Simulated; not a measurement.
# Does Ag2CO3 in P2_1/m form from Ag2O and CO2?

Plane-wave DFT with scalar-relativistic PAW potentials, cutoff 420 eV, Γ-centred meshes chosen by cell and gap, Gaussian smearing with energies taken to zero width. Every cell was relaxed (cell and atoms) in a run of its own, within the symmetry of its start. Functional: PBE.

The ternary relaxed to P2_1/m, 12 atoms in the computed cell, a = 3.369 Å, b = 9.743 Å, c = 5.067 Å, β = 98.2°; sites (symmetry × multiplicity) Ag 1 × 4, C m × 2, O 1 × 4 + m × 2.

Total energies hold large constants for each element; a whole number of eV per atom of each element is taken off below, which cancels in a balanced reaction.

| compound | lowest structure computed | structures tried | V (Å³/atom) | gap on mesh (eV) | E (eV per formula unit, common shift removed) |
| --- | --- | --- | --- | --- | --- |
| Ag2CO3 | P2_1/m | 1 | 13.72 | 0.49 | -3.4051 |
| Ag2O | Pn-3m | 4 | 18.56 | 0.00 | 0.6569 |
| CO2 | P-1 | 9 | 19.87 | 6.51 | -3.9138 |

**Question.** Balance the reaction and work out its energy at 0 K.

**Answer.** The balance is Ag2O + CO2 → Ag2CO3. ΔE = -0.148 eV per formula unit, -25 meV/atom, and the volume changes by -28.6 %. The ternary lies below these binaries, so it can form from them; whether it is stable also hangs on other ternaries and on other oxidation states, which this balance leaves out. Against the elements it is bound by 0.74 eV/atom, 30 times the size of this reaction energy: most of the binding is already in the binaries, and stability is decided by the small rest. A lower form of a binary that wasn't tried would raise the value, and a lower form of the ternary would lower it. This functional puts CO2 lowest in P-1, which isn't its usual phase at room temperature.

Each cell of CO2 holds molecules, and where no dispersion correction was added their binding is poorly described.

Cost: 7 timed runs behind this took 2.5 s to 16 min of wall time each (median 39 s), on one thread of various Arm Neoverse and Intel Xeon processors (where recorded). Launch command of the longest: `dft run input.yaml --threads 1 --pin off --max-ram 2560MiB --backend cpu --events-out ev --progress --plain --runs-dir out`. Some hosts were shared, and the program was a development build.
